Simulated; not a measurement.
# A run on CuO that went wrong

Someone meant to compute CuO with r2SCAN, plane waves and PAW and wrote this input.

```yaml
crystal:
  lattice:
    - [2.34465, -1.7134, 0.0]
    - [2.34465, 1.7134, 0.0]
    - [-0.86055, 0.0, 5.05944]
  atoms:
    - { symbol: Cu, position: [0.0032, 0.4968, 0.0], spin: 0.7 }
    - { symbol: Cu, position: [0.4968, 0.0032, 0.5], spin: 0.7 }
    - { symbol: O, position: [0.5714, 0.4056, 0.2537], spin: 0.35 }
    - { symbol: O, position: [0.4056, 0.5714, 0.7537], spin: 0.35 }
basis:
  ecutwfc: 500
kpoints:
  mp_grid: { grid: [1, 1, 1] }
hamiltonian:
  xc: r2scan
scf:
  occupations: { method: gaussian, width: 0.1 }
output:
  forces: true
  stress: true
  eigenvalues: true
  populations: true
magnetization:
  spin_polarized: true
```

Command:

```bash
dft run input.yaml --threads 1 --pin off --max-ram 2560MiB --backend cpu --events-out ev --progress --plain --runs-dir out
```

The program printed (HF is the Harris–Foulkes energy, dr2 the density residual in eV):

```text
k-points: 1
PAW frozen core: Cu, regenerated for the run's functional (the file was generated under x = pbe(κ = 0.804, μ = 0.2195), c = pbe(β = 0.0667))
PAW frozen core: O, regenerated for the run's functional (the file was generated under x = pbe(κ = 0.804, μ = 0.2195), c = pbe(β = 0.0667))
Initial density: superposition of atomic densities
Starting moments: Σ|m| = 2.1 μB on 4 of 4 sites
SCF iter   1: HF=-14392.286423 eV  Δρ=5.32e-2 (↑5.32e-2 ↓4.35e-2) dr2=1.44e0  dr2_τ=1.06e-1  dr2_m=4.06e-1  M=1.401 μB ∫|m|=1.532 μB
spin=Collinear: Kerker preconditioning applied to the charge; magnetization (m = ρ↑ − ρ↓) channel mixes plain (no charge-response kernel on spin).
SCF iter   2: HF=-14392.793693 eV  Δρ=3.93e-2 (↑3.93e-2 ↓3.11e-2) dr2=6.81e-1  dr2_τ=1.55e-2  dr2_m=2.20e-1  M=1.854 μB ∫|m|=1.972 μB  κ⁻¹=1.0e0(r=1)
spin=Collinear: Resta preconditioning applied to the charge; magnetization (m = ρ↑ − ρ↓) channel mixes plain (no charge-response kernel on spin).
SCF iter   3: HF=-14393.203324 eV  Δρ=2.66e-2 (↑2.36e-2 ↓2.66e-2) dr2=1.19e-1  dr2_τ=8.93e-3  dr2_m=1.73e-1  M=1.996 μB ∫|m|=2.131 μB  κ⁻¹=4.8e-2(r=2)
SCF iter   4: HF=-14393.344104 eV  Δρ=1.90e-2 (↑1.64e-2 ↓1.90e-2) dr2=4.83e-2  dr2_τ=2.81e-3  dr2_m=9.50e-2  M=2.000 μB ∫|m|=2.154 μB  κ⁻¹=3.4e-2(r=3)
   ...
SCF iter  16: HF=-14393.468564 eV  Δρ=1.56e-5 (↑1.03e-5 ↓1.56e-5) dr2=9.97e-8  dr2_τ=6.44e-10  dr2_m=4.24e-9  M=2.000 μB ∫|m|=2.233 μB  κ⁻¹=1.3e-5(r=8)
SCF iter  17: HF=-14393.468564 eV  Δρ=7.11e-6 (↑5.64e-6 ↓7.11e-6) dr2=2.37e-8  dr2_τ=1.88e-10  dr2_m=7.38e-10  M=2.000 μB ∫|m|=2.233 μB  κ⁻¹=3.8e-5(r=8)
SCF iter  18: F=-14393.468564 eV  HF=-14393.468564 eV  Δρ=3.35e-6 (↑1.84e-6 ↓3.35e-6) dr2=4.17e-9  dr2_τ=7.36e-11  dr2_m=5.83e-10  M=2.000 μB ∫|m|=2.233 μB
SCF 1 converged in 18 iterations: F = -14393.468564 eV  dr2 = 4.17e-9
this state was not tested for a lower state beside it, because the mixer in use, unlike msr1, does not test its closes by its own steps (another_mixer; see scf.mixing.algorithm and scf.lower_state_search)
SCF converged after 18 iterations
Magnetization: 2.0000 μB (26.0000 up, 24.0000 down)
Absolute magnetization: 2.2314 μB (∫|ρ↑−ρ↓|, with the PAW one-centre terms)
Per-site moments (μB) at R_I (Å): [(0.4710, 0.7868), (0.4710, 0.7868), (0.5351, 0.7868), (0.5351, 0.7868)]
Free energy (F): -14393.468564 eV
E sigma→0 (E₀):  -14393.468564 eV
Fermi energy:    12.961527 eV
--- Forces (eV/Å), atoms counted from 1 ---
  atom   1  Cu    -0.76467680     0.25791514     0.27989383
  atom   2  Cu    -0.76467680    -0.25791514     0.27989383
  atom   3  O      0.76465703     1.24735082    -0.27989856
  atom   4  O      0.76465703    -1.24735082    -0.27989856
--- Stress (GPa, compression-positive) ---
      -23.885935       0.000000       7.214701
        0.000000       6.950225      -0.000000
        7.214663      -0.000000      19.197672
  P = ⅓ Tr σ = 0.7540 GPa (7.540 kbar)
```

**Question.** The run converged, but its numbers aren't those of the intended crystal and state. Why?

**Answer.** The fault is one k-point for a metal. One point can't sample a Fermi surface. The cure is a converged mesh.

Fix:

```diff
 kpoints:
-  mp_grid: { grid: [1, 1, 1] }
+  mp_grid: { grid: [16, 16, 8] }
```

Result of the mended run: a pressure of 0.14 GPa, a largest force of 0.801 eV/Å, no gap, site moments (μB) Cu +0.64 (×2), O +0.32 (×2). The faulty run's energy lay 937 meV per atom higher. The faulty run also carried warnings: stability check not made.

Time of the mended run: 9.4 min on 1 thread of Oxide Virtual Turin-like Processor (Zen 5) (shared host), peak memory 1.5 GiB.